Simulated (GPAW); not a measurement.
Write an ASE script for GPAW 26.7.0 that does the following.

```
Task                : single point
Functional          : LDA
Potentials or basis : the program's PAW data sets (release 1.2.1) made for this functional
Cutoff              : 600 eV
Basis               : pw
k mesh              : 8 × 8 × 8
Occupations         : gaussian, width 0.05 eV
Spin                : no spin polarisation
Maxiter             : 150
```

The structure of YAs lies in YAs.xyz:

```xyz
2
Lattice="0.0000000000 2.9050000000 2.9050000000 2.9050000000 0.0000000000 2.9050000000 2.9050000000 2.9050000000 0.0000000000" Properties=species:S:1:pos:R:3 pbc="T T T"
Y      2.9050000000      2.9050000000      2.9050000000
As     0.0000000000      0.0000000000      0.0000000000
```

One way to write it, as run:

run.py

```python
from ase.dft.bandgap import bandgap
from ase.io import read, write
from ase.units import GPa
from gpaw import GPAW, PW

atoms = read('YAs.xyz')

calc = GPAW(mode=PW(600),
            xc='LDA',
            kpts={'size': (8, 8, 8), 'gamma': True},
            occupations={'name': 'methfessel-paxton', 'order': 0, 'width': 0.05},
            nbands=18,
            convergence={'density': 1e-05, 'energy': 1e-05},
            maxiter=150,
            txt='gpaw.txt')
atoms.calc = calc
energy = atoms.get_potential_energy()
forces = atoms.get_forces()
stress = atoms.get_stress()
calc.write('gs.gpw')
write('result.traj', atoms)
print(f'Energy: {energy:.6f} eV')
print('Forces (eV/A):')
print(forces.round(4))
print('Stress (GPa):', (stress / GPa).round(3))
print('Fermi level:', round(calc.get_fermi_level(), 4), 'eV')
print(f'Gap: {bandgap(calc)[0]:.4f} eV, direct: {bandgap(calc, direct=True)[0]:.4f} eV')
```

Potentials or basis: the program's PAW data sets (release 1.2.1) made for this functional, pw.

Launch:

```console
$ OMP_NUM_THREADS=1 python run.py
```

It gave:

The pressure is -4.7 GPa and the band gap on the k mesh is none (metal or under the smearing width).

Run time: 17 s on 1 thread of Arm Neoverse V1, on a shared host, peak memory 0.16 GiB.
